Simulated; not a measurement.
# H4IN: what symmetry allows forces and stress to be

```xyz
6
Lattice="-2.6415 3.6238 2.5196 2.6415 -3.6238 2.5196 2.6415 3.6238 -2.5196" Properties=species:S:1:pos:R:3 pbc="T T T"
H    -1.8029    3.6238    1.8659
H     1.8029    3.6238    1.8659
H     0.0000    0.8472    0.5285
H     0.0000    6.4004    0.5285
I     0.0000    3.6688    0.0506
N     0.0000    0.0000    4.9923
```

Method: DFT PBE, scalar-relativistic, plane waves, PAW.

Cutoff 420 eV; k points 6×6×6 on the computed 6-atom cell (Γ-centred); Gaussian smearing, width 0.02 eV; no spin polarisation.

This distorted cell has space group Cm, with 2 operations.

Problem. Without a calculation: in which directions can each atom feel a force?

Solution. A force must be left unchanged by every operation that keeps its atom in place, so it lies in the space that those operations leave fixed. Atoms that the group maps onto each other feel forces of one size.
```csv
atom,site symmetry,operations at the site,equivalent to atom,allowed force (Cartesian)
H1,1,1,1,any direction
H2,1,1,1,any direction
H3,m,2,3,"in the plane normal to (1.00, 0.00, 0.00)"
H4,m,2,4,"in the plane normal to (1.00, 0.00, 0.00)"
I5,m,2,5,"in the plane normal to (1.00, 0.00, 0.00)"
N6,m,2,6,"in the plane normal to (1.00, 0.00, 0.00)"
```

That leaves 11 independent force components of 18, tied by 2 conditions that the forces sum to zero, so 9 remain. A relaxation in this cell that keeps the symmetry moves the atoms in these directions alone.

Problem. And the stress tensor?

Solution. It must be invariant under the point group, which leaves 4 independent components: xz, xy vanish.

Problem. Do the computed values obey this?

Solution. Yes. Forces (eV/Å):
```
H1   0.289  0.006 -0.205
H2  -0.289  0.006 -0.205
H3   0.000  0.260  0.148
H4   0.000 -0.293  0.160
I5   0.000 -0.051  0.085
N6   0.000  0.073  0.018
```

Stress (GPa, compression positive, xx yy zz yz xz xy): 1.21 1.21 1.12 -0.03 0.00 0.00. The program imposes the same operations on density, forces and stress, so this confirms the analysis and is no independent test of the calculation.

The PBE single point behind this (6 atoms in its input) needed 28 s on one thread (processor not recorded). The program was a development build.
